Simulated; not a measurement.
**How much do the gradients of Li6ZnO4 depend on the method?**

Cell: a Materials Project structure (computed, not necessarily an observed phase) whose atoms were relaxed with PBE, the cell held.

```cif
data_Li6ZnO4
_symmetry_space_group_name_H-M 'P4_2/nmc:1'
_symmetry_Int_Tables_number 137
_cell_length_a 6.4790
_cell_length_b 6.4790
_cell_length_c 4.6069
_cell_angle_alpha 90.000
_cell_angle_beta 90.000
_cell_angle_gamma 90.000
loop_
_atom_site_label
_atom_site_type_symbol
_atom_site_symmetry_multiplicity
_atom_site_Wyckoff_symbol
_atom_site_fract_x
_atom_site_fract_y
_atom_site_fract_z
Li1 Li 4 d 0.0000 0.5000 0.4592
Li3 Li 8 f 0.2825 0.7175 0.5000
Zn Zn 2 b 0.5000 0.5000 0.0000
O O 8 g 0.7358 0.0000 0.2803
```

One atom of each set is listed.

First run. Method: Kohn–Sham DFT, PBE, plane waves and PAW, scalar-relativistic, 420 eV cutoff, Γ-centred 3×3×5 k-points, Fermi–Dirac smearing 0.02 eV.

| site | V_zz (10²¹ V/m²) | η |
| --- | --- | --- |
| Li1 | 0.035 | 0.35 |
| Li3 | -0.19 | 0.68 |
| Zn | 2.96 | 0.00 |
| O | 3.78 | 0.18 |

Second run. The same atoms and settings, except that the functional is r2SCAN and the cutoff is 500 eV.

Problem. What does the second run give?

Solution. 

```csv
site,V_zz,η,change of V_zz
Li1,0.033,0.64,0.00
Li3,-0.20,0.67,-0.01
Zn,2.99,0.00,+0.03
O,3.58,0.17,-0.20
```

The largest change of V_zz is on O, from 3.78 to 3.58. In per cent, |V_zz| changes by +1 on Zn, -5 on O (all sites that start above 0.5).

For the first run: With these PAW files V_zz is typically within 2 to 3 % of all-electron values, but misses above 10 % occur on Li.
For the second run: With these PAW files V_zz is typically within 2 to 3 % of all-electron values, but misses above 10 % occur on Li, Zn.

Timing: of two timed runs behind this (inputs of 22 atoms), the shorter took 16 s of wall time and the longer 18 s, on one thread of Intel Xeon 6975P-C (Granite Rapids). Launch command: `dft run input.yaml --threads 1 --pin off --max-ram 2560MiB --backend cpu --events-out ev --progress --plain --runs-dir out`. The hosts were shared, and the program was a development build.
